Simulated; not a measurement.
# PbF2 (Fluorocronite): the effect of target pressure

Crystal: PbF2 (Fluorocronite).

```
Pb F
1.0
     0.00000    2.96366    2.96366
     2.96366    0.00000    2.96366
     2.96366    2.96366    0.00000
Pb F
1 2
Cartesian
  0.0000 0.0000 0.0000
  4.4455 4.4455 4.4455
  1.4818 1.4818 1.4818
```

Alike in all runs:

| Property | Result |
| --- | --- |
| Program | unnamed code |
| Task | relaxation of cell and atoms |
| Functional | PBEsol |
| Potentials or basis | all-electron LAPW, scalar-relativistic |
| Basis error allowed | 0.002 eV/atom |
| k mesh | 8 × 8 × 8 |
| Occupations | fermi-dirac, width 0.05 eV |
| Spin | no spin polarisation |

Each run relaxes the cell or the atoms first.

```tsv
target pressure	relaxed volume (Å³/atom)	gap on the mesh (eV)
0 GPa	17.11	4.30
5 GPa	?	?
10 GPa	15.44	4.24
20 GPa	14.38	4.17
30 GPa	13.62	4.06
```

Q: What does the run with target pressure 5 GPa give?

A: Relaxed volume 16.15 Å³/atom; gap on the mesh 4.27 eV.

Worked out: In Murnaghan's law V^(-B') rises as a straight line in P. The other rows fit best with B' = 4.3, V0 = 17.11 Å³/atom and B0 = 77 GPa, which gives 16.16 Å³/atom at 5 GPa, against the run's 16.15. A parabola through the other rows of the gap on the mesh, of slope -0.0054 eV per GPa there, gives 4.27 eV, against the run's 4.27.

Caveats: spin-orbit coupling is left out, which as a rule narrows the gap of such compounds by several tenths of an eV; the volume moved by over 15 % (some runs).

A k mesh can miss the band edges.

Cost: 5 timed runs behind this (PBEsol cell relaxation; inputs of 3 atoms) needed 25 to 43 s of wall time each (median 37 s), on 2 threads of Intel Xeon Platinum 8175M (Skylake/Cascade Lake). Launch command: `dft run input.yaml --threads 2 --pin off --max-ram 8192MiB --backend cpu --events-out ev --progress --plain --runs-dir out`. The hosts were shared with other jobs. The program was a development build.
